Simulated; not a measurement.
Crystal: ZnCdSe2.

```
Cd Se Zn
1.0
     4.15045    0.00000    0.00000
     0.00000    4.15045    0.00000
     0.00000    0.00000    5.96197
Cd Se Zn
1 2 1
Direct
  0.00000 0.00000 0.00000
  0.50000 0.00000 0.27392
  0.00000 0.50000 0.72608
  0.50000 0.50000 0.50000
```

The cell comes from a database or a generator and needn't be the stable form of this composition.

Base run:

```yaml
Program: an electronic-structure code
Functional: HSE06 form with a typed share of exact exchange
Potentials_or_basis: built-in PAW
Cutoff: "420 eV (not typed: the program's choice for these potentials)"
k_mesh: 4 × 4 × 3
Occupations: fermi-dirac, width 0.05 eV
Spin: no spin polarisation
```

Its results: band gap on the k mesh 1.18 eV, direct; pressure 1.3 GPa; largest force 0.055 eV/Å.

**Question.** After a change of settings the same cell gave: band gap on the k mesh 1.60 eV, direct; pressure 0.8 GPa; largest force 0.083 eV/Å. Which change was it?
A. share of exact exchange from 0.1 to 0.2
B. share of exact exchange from 0.1 to 0.15
C. share of exact exchange from 0.1 to 0.05

**Answer.** A.

Caveats: odd divisions of the mesh miss points on the zone boundary, where band edges often lie, so the gap on the mesh can be too wide; the PAW data sets come from PBE, with cores solved anew for the run's functional, which leaves a small shift of forces and pressure; the thresholds are loose for stress.

Run times: 4 timed runs behind this (inputs of 4 atoms) needed 52 to 86 s of wall time each, on 2 threads of Intel Xeon at 2.7 GHz. Launch command: `dft run input.yaml --threads 2 --pin off --max-ram 5632MiB --backend cpu --events-out ev --progress --plain --runs-dir out`. The hosts were shared, and the program was a development build.
